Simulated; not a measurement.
**Al2Pt: the effect of functional**

Al2Pt:

```
Pt Al
1.0
     0.00000    2.99389    2.99389
     2.99389    0.00000    2.99389
     2.99389    2.99389    0.00000
Pt Al
1 2
Direct
  0.00000 0.00000 0.00000
  0.75000 0.75000 0.75000
  0.25000 0.25000 0.25000
```

The cell isn't the ideal one: volume scaled by 1.04.

Alike in all runs:

* Program: an electronic-structure code
* Task: single point
* Potentials or basis: all-electron LAPW, scalar-relativistic
* Basis error allowed: 0.002 eV/atom
* k mesh: 8 × 8 × 8
* Occupations: fermi-dirac, width 0.05 eV
* Spin: no spin polarisation

| functional | cutoff | pressure (GPa) |
| --- | --- | --- |
| LDA | 229 eV (chosen from the basis error) | ? |
| PBEsol | 228 eV (chosen from the basis error) | -5.7 |
| r2SCAN | 228 eV (chosen from the basis error) | -5.3 |

Task: What does the run with functional LDA give?

Result: Pressure -8.5 GPa.

Timing: 3 timed runs behind this (inputs of 3 atoms) took 7 to 9.1 s of wall time each, on 2 threads of Arm Neoverse V1. The hosts were shared, and the program was a development build.
